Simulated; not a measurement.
## Cost of a DFT run on NaBH4

```yaml
crystal:
  lattice:
    - [4.31911791, 0.0, 0.0]
    - [0.0, 4.31911791, 0.0]
    - [0.0, 0.0, 5.75694293]
  atoms:
    - { symbol: Na, position: [0.5, 0.5, 0.5] }
    - { symbol: Na, position: [0.0, 0.0, 0.0] }
    - { symbol: B, position: [0.5, 0.5, 0.0] }
    - { symbol: B, position: [0.0, 0.0, 0.5] }
    - { symbol: H, position: [0.26951004, 0.51899808, 0.87840287] }
    - { symbol: H, position: [0.76951004, 0.98100192, 0.62159713] }
    - { symbol: H, position: [0.73048996, 0.48100192, 0.87840287] }
    - { symbol: H, position: [0.23048996, 0.01899808, 0.62159713] }
    - { symbol: H, position: [0.51899808, 0.73048996, 0.12159713] }
    - { symbol: H, position: [0.98100192, 0.23048996, 0.37840287] }
    - { symbol: H, position: [0.48100192, 0.26951004, 0.12159713] }
    - { symbol: H, position: [0.01899808, 0.76951004, 0.37840287] }
kpoints:
  mp_grid: { grid: [7, 7, 5] }
scf:
  occupations: { method: fermi_dirac, width: 0.02 }
hamiltonian:
  xc: r2scan
  pseudopotentials: { kind: paw, frozen_core: stored }
output:
  forces: true
  stress: true
  populations: true
  efg: { quadrupole_moments_barn: { Na: 0.104, B: 0.04059, H: 0.00285783 } }
  write_density: true
  write_potential: true
  elf: true
  volumetric_format: npy
```

```sh
dft run input.yaml --threads 1 --pin off --max-ram 3072MiB --backend cpu --events-out ev --progress --plain --runs-dir out
```

It runs on 1 thread of Intel Xeon Platinum 8375C CPU @ 2.90GHz (Ice Lake) (x86_64; 16 cores open to the job, memory cap 3.0 GiB, no GPU), a shared host with a load of 0.3 a core.

(1) Estimate the wall time and the peak memory.

Results:

(1) About 15 s of wall time (15 s of CPU time) and 0.57 GiB. The run holds 32 valence electrons in 28 bands, about 2741 plane waves a k-point and 30 irreducible k-points, and took 6 SCF iterations. Times on a shared host vary by tens of per cent.
